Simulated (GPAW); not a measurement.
# ScGe (Cmcm) in GPAW: further runs

Aim: see how the results for ScGe move with the level of theory and the settings. Levels: LDA, RPBE, revPBE, BLYP. Tasks: single point, relaxation of cell and atoms.

Everything below comes from runs of GPAW 26.7.0. Logs are shortened: lines on timing, memory, paths and dates and some standing lists are left out, and cuts for length are marked. The log counts tension as positive stress, the text compression.

## (1) The structure

Symmetry: Cmcm, No. 63, orthorhombic system. Conventional cell: a = 4.010 Å, b = 10.102 Å, c = 3.775 Å, α = 90.00°, β = 90.00°, γ = 90.00°. Around Ge (site symmetry m2m) lie 2 Ge at 2.61 Å and 5 Sc at 2.76 to 2.80 Å. Sc (site symmetry m2m) is surrounded by 7 Ge at 2.76 to 3.04 Å.

The cell comes from a database or a generator and needn't be the stable form of this composition.

## (2) Single point, LDA (the cell as VASP's run set it)

run.py

```python
from ase.dft.bandgap import bandgap
from ase.io import read, write
from ase.units import Bohr, GPa
from gpaw import GPAW, PW
from gpaw.elf import elf_from_dft_calculation

atoms = read('POSCAR')

calc = GPAW(mode=PW(600),
            xc='LDA',
            kpts={'size': (7, 7, 7), 'gamma': True},
            occupations={'name': 'methfessel-paxton', 'order': 0, 'width': 0.02},
            nbands=30,
            convergence={'density': 1e-05, 'energy': 1e-05},
            maxiter=150,
            txt='gpaw.txt')
atoms.calc = calc
energy = atoms.get_potential_energy()
forces = atoms.get_forces()
stress = atoms.get_stress()
calc.write('gs.gpw')
write('result.traj', atoms)
print(f'Energy: {energy:.6f} eV')
print('Forces (eV/A):')
print(forces.round(4))
print('Stress (GPa):', (stress / GPa).round(3))
print('Fermi level:', round(calc.get_fermi_level(), 4), 'eV')
print(f'Gap: {bandgap(calc)[0]:.4f} eV, direct: {bandgap(calc, direct=True)[0]:.4f} eV')

# fields on the real-space grid
write('density.cube', atoms, data=calc.get_pseudo_density() * Bohr**3)
write('potential.cube', atoms, data=calc.get_electrostatic_potential())
write('elf.cube', atoms, data=elf_from_dft_calculation(calc).data)
```

POSCAR

```
ScGe
1.0
    2.0048454200     -5.0508365100      0.0000000000
    2.0048454200      5.0508365100      0.0000000000
    0.0000000000      0.0000000000      3.7749544100
Ge Sc Ge Sc
1 1 1 1
Direct
    0.5895071700      0.4104928300      0.7500000000
    0.8630092700      0.1369907300      0.7500000000
    0.4104928300      0.5895071700      0.2500000000
    0.1369907300      0.8630092700      0.2500000000
```

Potentials or basis: the program's PAW data sets (release 1.2.1) made for this functional, pw.

Started as:

```
OMP_NUM_THREADS=1 python run.py
```

gpaw.txt:

```text
__  _  _
 | _ |_)|_||  |
 |__||  | ||/\| - 26.7.0

Input parameters:
  mode=PW(ecut=600.0),
  convergence={'density': 1e-05, 'energy': 1e-05},
  kpts=MonkhorstPack(size=(7, 7, 7), gamma=True),
  maxiter=150,
  nbands=30,
  occupations=Occupations(name='methfessel-paxton', order=0, width=0.02),
  xc=XC(name='LDA')

Diagonalizing LCAO Hamiltonian
Converting LCAO to pw mode

         Ge Sc

       Sc Ge

Atoms  # Å, Bohr magnetons
|   | symbol |        x |         y |        z |    initial magnetic moments |
|---|--------|----------|-----------|----------|-----------------------------|
| 0 |     Ge | 2.004845 | -0.904172 | 2.831216 | ( 0.0000,  0.0000,  0.0000) |
| 1 |     Sc | 2.004845 | -3.667001 | 2.831216 | ( 0.0000,  0.0000,  0.0000) |
| 2 |     Ge | 2.004845 |  0.904172 | 0.943739 | ( 0.0000,  0.0000,  0.0000) |
| 3 |     Sc | 2.004845 |  3.667001 | 0.943739 | ( 0.0000,  0.0000,  0.0000) |

Unit cell  # Å
| periodic |        x |         y |        z |  lengths |     angles |
|----------|----------|-----------|----------|----------|------------|
|      yes | 2.004845 | -5.050837 | 0.000000 | 5.434184 |  90.000000 |
|      yes | 2.004845 |  5.050837 | 0.000000 | 5.434184 |  90.000000 |
|      yes | 0.000000 |  0.000000 | 3.774954 | 3.774954 | 136.700443 |

Number of symmetries: 4
Symmetry operations  # r_c * U_cc + t_c -> r_c
|   | kind |            matrix            |
|---|------|------------------------------|
| 0 |  E   |  1, 0, 0,  0, 1, 0,  0, 0, 1 |
| 1 |  C2  |  0, 1, 0,  1, 0, 0,  0, 0,-1 |
| 2 |  σ   |  0,-1, 0, -1, 0, 0,  0, 0, 1 |
| 3 |  i   | -1, 0, 0,  0,-1, 0,  0, 0,-1 |

BZ-sampling:
  Number of BZ points: 343
  Number of IBZ points: 100

  Monkhorst-Pack size: [7, 7, 7]
  Monkhorst-Pack shift: [0, 0, 0]

K-points  # in reciprocal-cell coordinates
|     |                                coordinates |     weight |
|-----|--------------------------------------------|------------|
|   0 | (  0.00000000,   0.00000000,   0.00000000) | 0.00291545 |
|   1 | (  0.00000000,   0.00000000,   0.14285714) | 0.00583090 |
|   2 | (  0.00000000,   0.00000000,   0.28571429) | 0.00583090 |
|   3 | (  0.00000000,   0.00000000,   0.42857143) | 0.00583090 |
|   4 | (  0.14285714,  -0.14285714,  -0.42857143) | 0.00583090 |
|   5 | (  0.14285714,  -0.14285714,  -0.28571429) | 0.00583090 |
|   6 | (  0.14285714,  -0.14285714,  -0.14285714) | 0.00583090 |
|   7 | (  0.14285714,  -0.14285714,   0.00000000) | 0.00583090 |
|   8 | (  0.14285714,  -0.14285714,   0.14285714) | 0.00583090 |
|   9 | (  0.14285714,  -0.14285714,   0.28571429) | 0.00583090 |
| ... |                                            |            |
|  99 | (  0.42857143,   0.42857143,   0.42857143) | 0.01166181 |

Plane wave coefficients: 2578
Cutoff: 600.0 eV

Spin-components: 1 (collinear spins)
Bands:           30
Projectors:      22
Spin-degeneracy: 2
Datatype:        complex128

Parallelization:
  kpt:    1
  domain: 1
  band:   1

Density:
  Valence electrons: 30.0
  Components: 1
  Grid points: [32 32 24]
  Charge: 0.0  # |e|

Potential:
  Grid points: [32 32 24]

species:
  Ge:
    name:    Germanium
    Z:       32.0
    valence: 4
    core:    28
    charge:  0.0  # [|e|]
    compensation charges:
      type: gauss
      rc: 0.32  # [Å]
      lmax: 2
    cutoffs:
      filter: 1.77  # [Å]
      core: 3.42  # [Å]
    projectors
    | kind |    occ | energy [eV] | rcut [Å] |
    |------|--------|-------------|----------|
    |   4s |  2.000 |     -11.940 |    1.005 |
    |   4p |  2.000 |      -4.047 |    1.005 |
    |    s |        |      15.272 |    1.005 |
    |    p |        |      23.164 |    1.005 |
    |    d |        |       0.000 |    1.005 |

    Using partial waves for Ge as LCAO basis

  Sc:
    name:    Scandium
    Z:       21.0
    valence: 11
    core:    10
    charge:  0.0  # [|e|]
    compensation charges:
      type: gauss
      rc: 0.39  # [Å]
      lmax: 2
    cutoffs:
      filter: 2.14  # [Å]
      core: 1.08  # [Å]
    projectors
    | kind |    occ | energy [eV] | rcut [Å] |
    |------|--------|-------------|----------|
    |   3s |  2.000 |     -54.706 |    1.228 |
    |   4s |  2.000 |      -4.292 |    1.228 |
    |   3p |  6.000 |     -33.568 |    1.281 |
    |   4p |  0.000 |      -1.520 |    1.281 |
    |   3d |  1.000 |      -3.425 |    1.196 |
    |    d |        |      23.786 |    1.196 |

    Using partial waves for Sc as LCAO basis

Reference energy: -155518.891853  # eV

eigensolver:
  PPCG
  Converge bands: occupied
  niter=2

density mixing:
  MSR1-Mixer
  Pratt-step length: 0.05
  Maximum mixing coefficient: 0.75
  Old densities: 10
  SVD Regularization: 0.005
  Good broyden scale: 1.0
  Trust region scale: 1.0
  Backstep threshold: 4.0
  History deletion threshold: 6.0
  Fourier metric: weight=20.0, sigma=0.015

occupation numbers:
  Methfessel-Paxton:
    width: 0.0200  # eV
    order: 0

poisson solver:
  ecut: 4800.0  # eV

xc functional:
  name: None

convergence criteria:
- Maximum integral of absolute [dens]ity change: 1e-05 electrons / valence electron
- Maximum [total energy] change in last 3 cyles: 1e-05 eV / valence electron
- Maximum integral of absolute [eigenst]ate change: 4e-08 eV^2 / valence electron
maximum number of iterations: 150

SCF iterations
|iter     | |      energy | eigst |  dens |
|---------|-|-------------|-------|-------|
|iter:   1| |  -24.685714 | +0.24 |       |
|iter:   2| |  -24.644179 | -1.48 | -1.28 |
|iter:   3| |  -24.480050 | -1.61 | -1.31 |
|iter:   4| |  -24.477781 | -2.77 | -1.82 |
|iter:   5| |  -24.477440 | -3.79 | -2.28 |
|iter:   6| |  -24.477379 | -4.77 | -3.13 |
|iter:   7| |  -24.477377c| -5.93 | -3.74 |
|iter:   8| |  -24.477377c| -6.82 | -4.14 |
|iter:   9| |  -24.477377c| -8.25c| -4.77 |
|iter:  10| |  -24.477377c| -8.00c| -5.33c|

Converged in 10 steps
Energy contributions relative to reference atoms: (reference = -155518.891853)

Energy contributions:
  Kinetic:          25.725247
  Coulomb:         -22.236262
  Zero:              0.343328
  External:          0.000000
  Xc:              -28.309339
  Entropy:          -0.000703
  Spinorbit:         0.000000
  ----------------------------
  Free energy:     -24.477729
  Extrapolated:    -24.477377

dipole moment: (0.000252, -0.000000, 0.000237)  # |e|*Ang

Fermi level: 7.461
Eigenvalues  # (at kpt = [0.000, 0.000, 0.000])
| band index |      eig [eV] | occ [0-2] |
|------------|---------------|-----------|
|          0 |       -41.442 |     2.000 |
|        ... |               |           |
|          6 |       -20.288 |     2.000 |
|          7 |       -20.274 |     2.000 |
|          8 |        -3.872 |     2.000 |
|          9 |         0.521 |     2.000 |
|         10 |         4.207 |     2.000 |
|         11 |         5.702 |     2.000 |
[... 8 lines left out ...]
|         20 |        10.168 |     0.000 |
|         21 |        10.733 |     0.000 |
|        ... |               |           |
|         29 |        17.554 |     0.000 |

No gap
No difference between direct/indirect transitions

Forces  # eV/Ang
|       x |        y |        z |
|---------|----------|----------|
| 0.00000 | -0.04125 | -0.00000 |  # Ge   0
| 0.00000 | -0.08315 |  0.00000 |  # Sc   1
| 0.00000 |  0.04125 |  0.00000 |  # Ge   2
| 0.00000 |  0.08315 | -0.00000 |  # Sc   3

Stress tensor  # eV/Ang^3
|        x |        y |        z |
|----------|----------|----------|
| 0.036062 | 0.000000 | 0.000000 |
| 0.000000 | 0.035590 | 0.000000 |
| 0.000000 | 0.000000 | 0.032782 |

# Writing to gs.gpw (mode='')
```

Run time: 2.3 min. Hardware: 1 thread of Arm Neoverse V2, shared host; peak memory 0.34 GiB.

What came out:

* Free energy: -24.4777 eV
* Pressure: -5.6 GPa
* Largest force: 0.083 eV/Å
* Band gap on the k mesh: none (metal or under the smearing width)

Forces in eV/Å, atoms in the order of the input:
```
Ge   0.000 -0.041  0.000
Sc   0.000 -0.083  0.000
Ge   0.000  0.041  0.000
Sc   0.000  0.083  0.000
```

Stress tensor (GPa, compression positive):
```
-5.78  0.00  0.00
 0.00 -5.70  0.00
 0.00  0.00 -5.25
```

## (3) Relaxation of cell and atoms, RPBE

run.py

```python
from ase import Atoms
from ase.filters import FrechetCellFilter
from ase.io import write
from ase.optimize import BFGS
from gpaw import GPAW, PW

atoms = Atoms(['Ge', 'Ge', 'Sc', 'Sc'],
              cell=[[2.0048454203, -5.0508365081, 0.0],
                    [2.0048454203, 5.0508365081, 0.0],
                    [0.0, 0.0, 3.77495441]],
              scaled_positions=[[0.41049283, 0.58950717, 0.75],
                                [0.58950717, 0.41049283, 0.25],
                                [0.13699073, 0.86300927, 0.75],
                                [0.86300927, 0.13699073, 0.25]],
              pbc=True)

calc = GPAW(mode=PW(600),
            xc='RPBE',
            kpts={'size': (5, 5, 5), 'gamma': True},
            occupations={'name': 'fermi-dirac', 'width': 0.05},
            nbands=30,
            convergence={'density': 1e-05, 'forces': 0.0001},
            maxiter=150,
            txt='gpaw.txt')
atoms.calc = calc
opt = BFGS(FrechetCellFilter(atoms), trajectory='relax.traj', logfile='-')
done = opt.run(fmax=0.02, steps=60)
calc.write('gs.gpw')
write('result.traj', atoms)
print('Converged:', done)
print('Cell:', atoms.cell.cellpar().round(4))
print('Volume:', round(atoms.get_volume(), 4))
print(atoms.get_scaled_positions().round(5))
```

Potentials or basis: the program's PAW data sets (release 1.2.1) made for this functional, pw.

Started as:

```
OMP_NUM_THREADS=1 python run.py
```

gpaw.txt:

```text
__  _  _
 | _ |_)|_||  |
 |__||  | ||/\| - 26.7.0

Input parameters:
  mode=PW(ecut=600.0),
  convergence={'density': 1e-05, 'forces': 0.0001},
  kpts=MonkhorstPack(size=(5, 5, 5), gamma=True),
  maxiter=150,
  nbands=30,
  occupations=Occupations(name='fermi-dirac', width=0.05),
  xc=XC(name='RPBE')

Diagonalizing LCAO Hamiltonian
Converting LCAO to pw mode

            Sc
          Ge

         Ge
       Sc

Atoms  # Å, Bohr magnetons
|   | symbol |        x |         y |        z |    initial magnetic moments |
|---|--------|----------|-----------|----------|-----------------------------|
| 0 |     Ge | 2.004845 |  0.904172 | 2.831216 | ( 0.0000,  0.0000,  0.0000) |
| 1 |     Ge | 2.004845 | -0.904172 | 0.943739 | ( 0.0000,  0.0000,  0.0000) |
| 2 |     Sc | 2.004845 |  3.667001 | 2.831216 | ( 0.0000,  0.0000,  0.0000) |
| 3 |     Sc | 2.004845 | -3.667001 | 0.943739 | ( 0.0000,  0.0000,  0.0000) |

Unit cell  # Å
| periodic |        x |         y |        z |  lengths |     angles |
|----------|----------|-----------|----------|----------|------------|
|      yes | 2.004845 | -5.050837 | 0.000000 | 5.434184 |  90.000000 |
|      yes | 2.004845 |  5.050837 | 0.000000 | 5.434184 |  90.000000 |
|      yes | 0.000000 |  0.000000 | 3.774954 | 3.774954 | 136.700443 |

Number of symmetries: 4
Symmetry operations  # r_c * U_cc + t_c -> r_c
|   | kind |            matrix            |
|---|------|------------------------------|
| 0 |  E   |  1, 0, 0,  0, 1, 0,  0, 0, 1 |
| 1 |  C2  |  0, 1, 0,  1, 0, 0,  0, 0,-1 |
| 2 |  σ   |  0,-1, 0, -1, 0, 0,  0, 0, 1 |
| 3 |  i   | -1, 0, 0,  0,-1, 0,  0, 0,-1 |

BZ-sampling:
  Number of BZ points: 125
  Number of IBZ points: 39

  Monkhorst-Pack size: [5, 5, 5]
  Monkhorst-Pack shift: [0, 0, 0]
[... 643 lines left out ...]
|          6 |       -20.662 |     2.000 |
|          7 |       -20.649 |     2.000 |
|          8 |        -3.576 |     2.000 |
|          9 |         0.690 |     2.000 |
|         10 |         4.269 |     2.000 |
|         11 |         5.820 |     2.000 |
[... 8 lines left out ...]
|         20 |        10.183 |     0.000 |
|         21 |        10.732 |     0.000 |
|        ... |               |           |
|         29 |        17.372 |     0.000 |

No gap
No difference between direct/indirect transitions

Stress tensor  # eV/Ang^3
|        x |         y |         z |
|----------|-----------|-----------|
| 0.000214 |  0.000000 |  0.000000 |
| 0.000000 | -0.000093 |  0.000000 |
| 0.000000 |  0.000000 | -0.001862 |

Forces  # eV/Ang
|       x |        y |        z |
|---------|----------|----------|
| 0.00000 | -0.01374 |  0.00000 |  # Ge   0
| 0.00000 |  0.01374 | -0.00000 |  # Ge   1
| 0.00000 |  0.05502 | -0.00000 |  # Sc   2
| 0.00000 | -0.05502 |  0.00000 |  # Sc   3

Interpolating wave functions to new cell

            Sc
          Ge

         Ge
       Sc
[... 194 lines left out ...]
|          6 |       -20.680 |     2.000 |
|          7 |       -20.668 |     2.000 |
|          8 |        -3.583 |     2.000 |
|          9 |         0.678 |     2.000 |
|         10 |         4.258 |     2.000 |
|         11 |         5.808 |     2.000 |
[... 8 lines left out ...]
|         20 |        10.168 |     0.000 |
|         21 |        10.716 |     0.000 |
|        ... |               |           |
|         29 |        17.344 |     0.000 |

No gap
No difference between direct/indirect transitions

Stress tensor  # eV/Ang^3
|        x |         y |         z |
|----------|-----------|-----------|
| 0.000911 |  0.000000 |  0.000000 |
| 0.000000 |  0.000631 | -0.000000 |
| 0.000000 | -0.000000 | -0.000983 |

Forces  # eV/Ang
|       x |        y |        z |
|---------|----------|----------|
| 0.00000 | -0.01116 |  0.00000 |  # Ge   0
| 0.00000 |  0.01116 | -0.00000 |  # Ge   1
| 0.00000 |  0.04851 | -0.00000 |  # Sc   2
| 0.00000 | -0.04851 |  0.00000 |  # Sc   3

Interpolating wave functions to new cell

            Sc
          Ge

         Ge
       Sc
[... 692 lines left out ...]
Stress tensor  # eV/Ang^3
|         x |         y |         z |
|-----------|-----------|-----------|
|  0.000739 | -0.000000 |  0.000000 |
| -0.000000 |  0.000743 | -0.000000 |
|  0.000000 | -0.000000 | -0.000273 |

Forces  # eV/Ang
|       x |        y |        z |
|---------|----------|----------|
| 0.00000 |  0.01866 | -0.00000 |  # Ge   0
| 0.00000 | -0.01866 |  0.00000 |  # Ge   1
| 0.00000 | -0.00169 | -0.00000 |  # Sc   2
| 0.00000 |  0.00169 |  0.00000 |  # Sc   3

# Writing to gs.gpw (mode='')
```

stdout:

```text
Step          Energy          fmax
BFGS:    0      -20.249610        0.454978
BFGS:    1      -20.256146        0.402466
BFGS:    2      -20.279372        0.055614
BFGS:    3      -20.279546        0.049058
BFGS:    4      -20.279727        0.032775
BFGS:    5      -20.279868        0.023971
BFGS:    6      -20.279920        0.018866
Converged: True
Cell: [  5.4942   5.4942   3.8332  90.      90.     136.7089]
Volume: 79.3433
[[0.40978 0.59022 0.75   ]
 [0.59022 0.40978 0.25   ]
 [0.13577 0.86423 0.75   ]
 [0.86423 0.13577 0.25   ]]
```

Run time: 5.8 min. Hardware: 1 thread of Arm Neoverse V2, shared host; peak memory 0.42 GiB.

What came out:

```yaml
Free_energy: -20.2799 eV
Relaxed_volume: 19.84 Å³/atom
Relaxed_cell: a = 5.494 Å, b = 5.494 Å, c = 3.833 Å, α = 90.00°, β = 90.00°, γ = 136.71°
Space_group_after_relaxing_to_0.05_Å: Cmcm (No. 63)
Energy_gained_by_relaxing: 7.5 meV/atom
Ionic_steps: 7
Pressure_after_relaxing: -0.1 GPa
Largest_force_after_relaxing: 0.019 eV/Å
Band_gap_on_the_k_mesh: none (metal or under the smearing width)
```

Forces in eV/Å, atoms in the order of the input:
```
Ge   0.000  0.019  0.000
Ge   0.000 -0.019  0.000
Sc   0.000 -0.002  0.000
Sc   0.000  0.002  0.000
```

Step by step:
| step | energy change (eV) | largest force (eV/Å) | pressure (GPa) | volume (Å³) |
| --- | --- | --- | --- | --- |
| 1 | 0.0000 | 0.0691 | 3.30 | 76.45 |
| 2 | -0.0065 | 0.0569 | 2.89 | 76.77 |
| 3 | -0.0296 | 0.0550 | 0.09 | 79.17 |
| 4 | -0.0297 | 0.0485 | -0.03 | 79.29 |
| 5 | -0.0299 | 0.0324 | -0.12 | 79.38 |
| 6 | -0.0300 | 0.0119 | -0.12 | 79.39 |
| 7 | -0.0301 | 0.0187 | -0.06 | 79.34 |

Final structure:
```xyz
4
Lattice="2.0266 -5.1068 0.0000 2.0266 5.1068 0.0000 0.0000 0.0000 3.8332" Properties=species:S:1:pos:R:3 pbc="T T T"
Ge    2.0266    0.9214    2.8749
Ge    2.0266   -0.9214    0.9583
Sc    2.0266    3.7201    2.8749
Sc    2.0266   -3.7201    0.9583
```

Caveat: the real-space grid changes only in steps as the cell moves.

## (4) Relaxation of cell and atoms, revPBE

run.py

```python
from ase.filters import FrechetCellFilter
from ase.io import read, write
from ase.optimize import BFGS
from gpaw import GPAW, PW

atoms = read('POSCAR')

calc = GPAW(mode=PW(600),
            xc='revPBE',
            kpts={'size': (5, 5, 5), 'gamma': True},
            occupations={'name': 'fermi-dirac', 'width': 0.05},
            nbands=30,
            convergence={'density': 1e-05, 'forces': 0.0001},
            maxiter=150,
            txt='gpaw.txt')
atoms.calc = calc
opt = BFGS(FrechetCellFilter(atoms), trajectory='relax.traj', logfile='-')
done = opt.run(fmax=0.02, steps=60)
calc.write('gs.gpw')
write('result.traj', atoms)
print('Converged:', done)
print('Cell:', atoms.cell.cellpar().round(4))
print('Volume:', round(atoms.get_volume(), 4))
print(atoms.get_scaled_positions().round(5))
```

POSCAR

```
ScGe
1.0
    2.0048454203     -5.0508365081      0.0000000000
    2.0048454203      5.0508365081      0.0000000000
    0.0000000000      0.0000000000      3.7749544100
Ge Sc
2 2
Direct
    0.4104928300      0.5895071700      0.7500000000
    0.5895071700      0.4104928300      0.2500000000
    0.1369907300      0.8630092700      0.7500000000
    0.8630092700      0.1369907300      0.2500000000
```

Started as:

```
OMP_NUM_THREADS=1 python run.py
```

Run time: 5.7 min. Hardware: 1 thread of Arm Neoverse V2, shared host; peak memory 0.37 GiB.

The run converged. Its results:

| Quantity | Value |
| --- | --- |
| Free energy | -20.5173 eV |
| Relaxed volume | 19.69 Å³/atom |
| Relaxed cell | a = 5.481 Å, b = 5.481 Å, c = 3.824 Å, α = 90.00°, β = 90.00°, γ = 136.71° |
| Space group after relaxing (to 0.05 Å) | Cmcm (No. 63) |
| Energy gained by relaxing | 5.1 meV/atom |
| Ionic steps | 7 |
| Pressure after relaxing | -0.1 GPa |
| Largest force after relaxing | 0.018 eV/Å |
| Band gap on the k mesh | none (metal or under the smearing width) |

Forces on the atoms (eV/Å):
```
Ge   0.000  0.018  0.000
Ge   0.000 -0.018  0.000
Sc   0.000 -0.004  0.000
Sc   0.000  0.004  0.000
```

Stress tensor (GPa, compression positive):
```
-0.11  0.00  0.00
 0.00 -0.11  0.00
 0.00  0.00  0.05
```

Step by step:
```tsv
step	energy change (eV)	largest force (eV/Å)	pressure (GPa)	volume (Å³)
1	0.0000	0.0695	2.66	76.45
2	-0.0043	0.0578	2.33	76.71
3	-0.0198	0.0509	0.05	78.66
4	-0.0200	0.0445	-0.04	78.74
5	-0.0202	0.0250	-0.13	78.83
6	-0.0203	0.0127	-0.12	78.83
7	-0.0203	0.0178	-0.06	78.78
```

Final structure:
```
Ge Sc
1.0
     2.02166   -5.09427    0.00000
     2.02166    5.09427    0.00000
     0.00000    0.00000    3.82447
Ge Sc
2 2
Direct
  0.40975 0.59025 0.75000
  0.59025 0.40975 0.25000
  0.13575 0.86425 0.75000
  0.86425 0.13575 0.25000
```

Levels at points of the mesh, in eV from the Fermi level:
```tsv
k point	band 13	band 14	band 15	band 16	band 17	band 18
(0.00, 0.00, 0.00)	-1.19	-0.75	0.21	0.48	1.07	1.81
```

Caveat: the real-space grid changes only in steps as the cell moves.

[end of part 1 of 2]
